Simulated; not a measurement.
The calculation used DFT PBE, scalar-relativistic, plane waves, PAW. All cells share a 420 eV cutoff and Γ-centred k meshes spaced at most about 0.3 Å⁻¹ (about 0.25 or finer for metals, 2π included). No spin polarisation.

Temperature and zero-point effects are left out.

**Question.** Order these relaxed structures of LiC by energy, lowest first, with the energy over the lowest of them.
1.

```
CELL_PARAMETERS angstrom
3.69000 0.00000 0.00000
-1.84500 3.19563 0.00000
0.00000 0.00000 2.79263
ATOMIC_POSITIONS crystal
Li 0.33333 0.66667 0.75000
Li 0.66667 0.33333 0.25000
C 0.00000 0.00000 0.00000
C 0.00000 0.00000 0.50000
```

2.

```
CELL_PARAMETERS angstrom
6.18961 0.00000 0.00000
0.00000 2.56280 0.00000
0.00000 0.00000 4.29852
ATOMIC_POSITIONS crystal
Li 0.16762 0.75000 0.89432
Li 0.33238 0.25000 0.39432
Li 0.66762 0.75000 0.60568
Li 0.83238 0.25000 0.10568
C 0.98901 0.25000 0.57706
C 0.51099 0.75000 0.07706
C 0.48901 0.25000 0.92294
C 0.01099 0.75000 0.42294
```

3.

```
CELL_PARAMETERS angstrom
-1.81431 2.41519 2.68485
1.81431 -2.41519 2.68485
1.81431 2.41519 -2.68485
ATOMIC_POSITIONS crystal
Li 0.73804 0.23804 0.50000
Li 0.26196 0.76196 0.50000
C 0.13020 0.00000 0.13020
C 0.86980 0.00000 0.86980
```

**Answer.** 3 (0 meV/atom), 2 (122 meV/atom), 1 (559 meV/atom). Forms: cell 3 Immm; cell 2 FeB type, Pnma; cell 1 P6_3/mmc. Counting C atoms around Li (those within 1.25 times the shortest such distance or 1.15 times the sum of covalent radii): cell 3 has Li 6; cell 2 has Li 7; cell 1 has Li 6. Cell 3 holds C–C pairs (shortest 1.26 Å); cell 2 holds C–C chains (shortest 1.45 Å); cell 1 holds C–C chains (shortest 1.40 Å). Origin: cell 1 and cell 2, invented; cell 3, reached from a cell as deposited in COD, among other starts.

Cells relaxed within their symmetry can be saddle points. Some candidate types were left out of the draw beforehand, so a known form may be missing.
